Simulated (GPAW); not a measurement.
**SnS in GPAW: the effect of volume scale**

SnS:

```xyz
2
Lattice="0.0000 3.1985 3.1985 3.1985 0.0000 3.1985 3.1985 3.1985 0.0000" Properties=species:S:1:pos:R:3 pbc="T T T"
Sn    0.0000    0.0000    0.0000
S     1.5992    1.5992    1.5992
```

Measurements of this composition are mostly on another form, of space group No. 62.

Alike in all runs:

| Item | Value |
| --- | --- |
| Program | GPAW 26.7.0 |
| Task | dielectric tensor |
| Functional | PBE |
| Potentials or basis | GPAW PAW data sets (gpaw-data 1.2.1) |
| Cutoff | 400 eV |
| Basis | pw |
| k mesh | 6 × 6 × 6 |
| Occupations | fermi-dirac, width 0.001 eV |
| Spin | no spin polarisation |

**Question.** One run gave: gap on the mesh 0.19 eV; dielectric constant 10.04 mean. Which volume scale did it use?
A. 0.96
B. 0.98
C. 1.02
D. 1
E. 0.94

**Answer.** A.

```csv
volume scale,gap on the mesh (eV),dielectric constant (mean)
0.94,0.11,10.67
0.96,0.19,10.04
0.98,0.25,9.51
1,0.31,9.08
1.02,0.37,8.72
1.04,0.43,8.42
```

Caveats: the gap is small at this level, which inflates the dielectric constant; the long-wavelength limit can be off by a per cent or two; spin-orbit coupling is left out, which moves the levels of the heavy elements.

A k mesh can miss the band edges.

Run times: 6 timed runs behind this (inputs of 2 atoms) took 8.5 to 10 min of wall time each (median 9.1 min), on one thread of Intel Xeon at 2.5 GHz (Skylake/Cascade Lake). The hosts were shared with other jobs, which can slow a run.
